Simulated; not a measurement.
input.yaml:

```yaml
crystal:
  lattice:
    - [3.6330101539, -2.1042988984, 0.0089784201]
    - [3.6330101539, 2.1042988984, 0.0089784201]
    - [0.00913929, 0.0, 5.1905980919]
  atoms:
    - { symbol: Te, position: [0.6734231895, 0.6734231895, 0.7126215348] }
    - { symbol: Te, position: [0.3265768105, 0.3265768105, 0.2873784652] }
    - { symbol: Au, position: [0.0, 0.0, 0.0] }
basis:
  ecutwfc: 500
  ecutrho_ratio: 4
kpoints:
  mp_grid: { grid: [10, 10, 8] }
hamiltonian:
  xc: r2scan
scf:
  occupations: { method: gaussian, width: 0.05 }
output:
  forces: true
  stress: true
  eigenvalues: true
relax:
  f_tol: 0.01
  max_steps: 40
  cell: { stress_tol: 0.1, fix: [volume] }
```

Launched as:
```sh
dft run input.yaml --threads 4 --pin off --max-ram 7168MiB --backend cpu --events-out ev --progress --plain --runs-dir out
```

The chain of runs began from a cell as deposited in COD, expanded in volume. The relaxation kept the space group but changed the cell's proportions, one axis by 4 % at equal volume, so the results may not describe the measured structure. At a tolerance of 0.15 Å the relaxed cell reads as P-3m1. The database's entry of this formula in the relaxed cell's space group, C2/m, has axes of 4.415 × 5.070 × 7.195 Å and 26.84 Å³/atom (1988), the relaxed one 4.200 × 5.174 × 7.251 Å and 26.27.

**Question.** Predict the main results.

**Answer.** Energy lowered by 0.0 meV/atom, pressure -0.5 GPa, gap on the mesh zero (metallic) (r²SCAN, scalar-relativistic).

The output:

```
Pseudopotentials: kind: paw
Pseudopotential: Te, paw, valence charge 16, recommended cutoff 500 eV (meta_gga), Te.paw
Pseudopotential: Au, paw, valence charge 19, recommended cutoff 500 eV (meta_gga), Au.paw
Crystal: 3 atoms, lattice volume = 79.363 Å³
Basis set: ecut = 500 eV, 2039 PW (Γ), exchange–correlation on 128×128×160 points (64 copies of the dense FFT grid, shifted against one another)
Bands: 31, of which v1, the nominal top of the filled ones, is band 26 counted from 1 (25 counted from 0)
Symmetry: 4 space group operations
Space group: C2/m (ITA 12), of the structure as read, at distance tolerance 4.3e-5 Å
k-points: 227 of 800
Initial density: superposition of atomic densities (neutral atoms: chi_scale 0, normalization atom), corrected by the library's trained network
Initial wavefunctions: pseudopotential atomic-orbital guess
Functional: x = r2scan, c = r2scan; τ floored in thin density (d = 2e-4 eV/Å³)
```

```
SCF iter   1: F=—  HF=-27153.293946 eV  |F-HF|=—  |Δ(HF+E_count)|=         —  Δρ=6.62e-3  dr2=4.56e-2  dr2_τ=9.49e-3
SCF iter   2: F=—  HF=-27153.310693 eV  |F-HF|=—  |Δ(HF+E_count)|=   1.67e-2  Δρ=4.84e-3  dr2=1.97e-2  dr2_τ=4.78e-3
SCF iter   3: F=—  HF=-27153.306071 eV  |F-HF|=—  |Δ(HF+E_count)|=   4.62e-3  Δρ=4.65e-4  dr2=1.51e-4  dr2_τ=1.63e-5
SCF iter   4: F=—  HF=-27153.306168 eV  |F-HF|=—  |Δ(HF+E_count)|=   9.64e-5  Δρ=1.24e-4  dr2=1.17e-5  dr2_τ=4.82e-7
SCF iter   5: F=—  HF=-27153.306159 eV  |F-HF|=—  |Δ(HF+E_count)|=   8.20e-6  Δρ=4.25e-5  dr2=2.09e-6  dr2_τ=8.19e-8
SCF iter   6: F=-27153.306159 eV  HF=-27153.306159 eV  |F-HF|=6.46e-9  |Δ(HF+E_count)|=   4.87e-7  Δρ=9.02e-6  dr2=6.04e-8  dr2_τ=2.93e-9
SCF 1 converged in 6 iterations: F = -27153.306159 eV  dr2 = 6.04e-8
relax step   1: F+E_penalty+E_count = -27153.30615897 eV  Δ(F+E_penalty+E_count) = +0.000e0 eV  max|allowed force component| = 2.480e-2 eV/Å  Δτ_max = 0.0000 Å  P = -0.485 GPa  Ω = 79.363 Å³  fix = [volume]  reactions: volume -0.485 GPa  (6 SCF iters, dr2 threshold 1.00e-7 eV, accepted)
SCF iter   1: F=—  HF=-27153.305450 eV  |F-HF|=—  |Δ(HF+E_count)|=         —  Δρ=3.90e-4  dr2=1.16e-4  dr2_τ=8.96e-4
SCF iter   2: F=—  HF=-27153.306174 eV  |F-HF|=—  |Δ(HF+E_count)|=   7.24e-4  Δρ=2.42e-4  dr2=5.23e-5  dr2_τ=8.42e-6
...
SCF 2 converged in 5 iterations: F = -27153.306155 eV  dr2 = 1.16e-8
SCF 3 converged in 6 iterations: F = -27153.306267 eV  dr2 = 4.90e-11
...
SCF iter   1: F=—  HF=-27153.306272 eV  |F-HF|=—  |Δ(HF+E_count)|=         —  Δρ=5.36e-7  dr2=1.56e-10  dr2_τ=6.52e-11
SCF iter   2: F=—  HF=-27153.306267 eV  |F-HF|=—  |Δ(HF+E_count)|=   4.51e-6  Δρ=4.02e-7  dr2=1.59e-10  dr2_τ=2.77e-11
SCF iter   3: F=-27153.306267 eV  HF=-27153.306267 eV  |F-HF|=3.64e-12  |Δ(HF+E_count)|=  2.91e-11  Δρ=1.46e-7  dr2=1.65e-11  dr2_τ=1.90e-12
SCF 4 converged in 3 iterations: F = -27153.306267 eV  dr2 = 1.65e-11
```

```
SCF converged after 3 iterations
Free energy (F): -27153.306267 eV
E sigma→0 (E₀):  -27153.305547 eV
Entropy (-TS):   -0.001440 eV (-0.480 meV/atom)
Fermi energy:    12.128392 eV
--- Forces (eV/Å), atoms counted from 1 ---
  atom   1  Te     0.00921667     0.00000000    -0.00147448
  atom   2  Te    -0.00921667     0.00000000     0.00147448
  atom   3  Au     0.00000000     0.00000000     0.00000000
--- Stress (GPa, compression-positive) ---
       -0.533665       0.000000      -0.018001
        0.000000      -0.494147       0.000000
       -0.018001       0.000000      -0.523967
  P = ⅓ Tr σ = -0.5173 GPa (-5.173 kbar)
--- Band table (eV; the first three rows and the last of 227) ---
  k-point 0: bands = ["-96.0748", "-46.9499", "-46.9104", "-46.8769", "-26.1164", "-26.1037", "-26.0987", "-26.0892", "-26.0822", "-26.0765", "-26.0677", "-26.0658", "-26.0634", "-26.0570", "-1.7442", "1.7236", "5.5798", "6.2249", "6.2664", "7.4244", "7.4320", "8.3226", "11.4717", "11.5842", "11.8665", "11.9594", "13.2926", "15.3725", "15.7205", "18.1923", "18.6536"]
  k-point 1: bands = ["-96.0748", "-46.9499", "-46.9104", "-46.8769", "-26.1160", "-26.1037", "-26.0984", "-26.0891", "-26.0827", "-26.0773", "-26.0674", "-26.0658", "-26.0630", "-26.0571", "-1.6667", "1.4585", "5.8673", "6.2365", "6.2843", "7.4206", "7.4275", "8.3833", "11.1937", "11.2162", "12.2683", "12.3074", "12.9439", "15.2868", "16.1653", "18.0486", "18.4377"]
  k-point 2: bands = ["-96.0748", "-46.9499", "-46.9104", "-46.8769", "-26.1150", "-26.1038", "-26.0977", "-26.0890", "-26.0841", "-26.0791", "-26.0668", "-26.0657", "-26.0622", "-26.0572", "-1.4385", "0.8622", "6.2553", "6.3287", "6.4831", "7.4127", "7.4173", "8.6117", "10.7812", "10.8927", "12.0475", "12.8054", "12.8602", "15.5672", "16.7510", "17.7141", "17.9360"]
  k-point 226: bands = ["-96.0748", "-46.9509", "-46.9107", "-46.8769", "-26.1138", "-26.1010", "-26.0954", "-26.0907", "-26.0782", "-26.0780", "-26.0662", "-26.0659", "-26.0637", "-26.0622", "-0.0877", "0.8087", "5.4214", "6.4234", "6.5549", "7.1450", "7.5945", "7.6223", "7.8688", "10.4184", "11.0786", "11.3866", "12.4081", "16.3098", "17.3814", "19.1293", "20.8872"]
--- Relaxed structure (3 steps of the walk, 2 accepted, 1 SCFs on fresh bases) ---
  F+E_penalty+E_count = -27153.30626701 eV   max|allowed force component| = 9.217e-3 eV/Å   (the final SCF, on the basis selected at the relaxed cell)
  cell:  # Å, volume = 79.3633 Å³
    - [3.63307, -2.10443, 0.00935]
    - [3.63307, 2.10443, 0.00935]
    - [0.00967, 0.00000, 5.19020]
  atoms:
    - { symbol: Te, position: [0.67369, 0.67369, 0.71206] }
    - { symbol: Te, position: [0.32631, 0.32631, 0.28794] }
    - { symbol: Au, position: [0.00000, 0.00000, 0.00000] }
```

It ran for 74 s on 4 threads of Arm Neoverse V2, on a shared host, peak memory 0.96 GiB.

Spin–orbit coupling, which matters for such heavy elements, is left out. The cell is a metal with an odd number of electrons, and spin polarisation wasn't tried.
